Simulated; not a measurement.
A plane-wave DFT run (scalar-relativistic PAW potentials unless the input names others): input and command.

```yaml
crystal:
  lattice:
    - [1.45408241, 0.8395148708, 4.9460755376]
    - [-1.45408241, 0.8395148708, 4.9460755376]
    - [0.0, -1.6790297416, 4.9460755376]
  atoms:
    - { symbol: Li, position: [0.0, 0.0, 0.0], spin: 2.0 }
    - { symbol: Co, position: [0.5, 0.5, 0.5] }
    - { symbol: O, position: [0.236061013, 0.236061013, 0.236061013] }
    - { symbol: O, position: [0.763938987, 0.763938987, 0.763938987] }
basis:
  ecutwfc: 420
kpoints:
  mp_grid: { grid: [12, 12, 12] }
hamiltonian:
  xc: pbe
  hubbard: { sites: [{ species: Co, l: d, u_eff: 3.32 }] }
scf:
  occupations: { method: gaussian, width: 0.02 }
  max_iter: 100
output:
  forces: true
  eigenvalues: true
  stress: true
```

```bash
dft run input.yaml --threads 1 --pin off --max-ram 2560MiB --backend cpu --events-out ev --progress --plain --runs-dir out
```

**Question.** What will the program do with this input?

**Answer.** The program refuses it, because of a moment without spin polarisation (crystal.atoms[0].spin: not typed → 2.0). Without that key it is accepted.

Abridged log:
```
Error: inconsistent input (magnetization.spin_polarized): false but per-atom `spin:`, `per_species`, `initial_magnetization`, `magnetic_field`, or `spin_locking` is set
```